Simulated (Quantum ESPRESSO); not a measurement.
LaS, a slab with vacuum:

```xyz
4
Lattice="4.0755 0.0000 0.0000 0.0000 4.0755 0.0000 0.0000 0.0000 10.6003" Properties=species:S:1:pos:R:3 pbc="T T T"
La    2.0378    0.0000    4.0112
La    0.0000    2.0378    6.5890
S     0.0000    2.0378    3.6617
S     2.0378    0.0000    6.9385
```

- Program: Quantum ESPRESSO 7.5
- Task: single point
- Functional: PBE
- Potentials or basis: SSSP 1.3 efficiency PBE
- Cutoff: 748 eV
- Density cutoff: 5987 eV
- k mesh: 7 × 7 × 3
- Occupations: fermi-dirac, width 0.05 eV
- Spin: no spin polarisation

On this cell: largest force 0.028 eV/Å; band gap on the k mesh none (metal or under the smearing width).

The same run follows on a disturbed copy (atoms moved at random, drawn with an rms of 0.05 Å):

```
La S
1.0
     4.07550    0.00000    0.00000
     0.00000    4.07550    0.00000
     0.00000    0.00000   10.60026
La S
2 2
Direct
  0.50145 0.99156 0.37964
  0.99693 0.50721 0.61980
  0.98648 0.50232 0.34503
  0.49738 0.99195 0.65514
```

Problem. What does the disturbed cell give?

Solution. The energy (extrapolated to zero smearing) moves by +7.3 meV/atom; largest force 0.482 eV/Å; band gap on the k mesh none (metal or under the smearing width).

Forces in eV/Å, atoms in the order of the input:
```
La  -0.368  0.302 -0.075
La   0.007 -0.408  0.115
S    0.358 -0.235 -0.053
S    0.003  0.341  0.012
```

Stress tensor (GPa, compression positive):
```
 0.45 -0.08 -0.10
-0.08  0.43  0.04
-0.10  0.04  0.30
```

Cost: of two timed runs behind this (PBE single point; inputs of 4 atoms), the shorter took 4.1 min of wall time and the longer 11 min, on one thread of Arm Neoverse V2. Launch command: `OMP_NUM_THREADS=1 pw.x -in pw.in > pw.out`. The hosts were shared, so the times are rough.
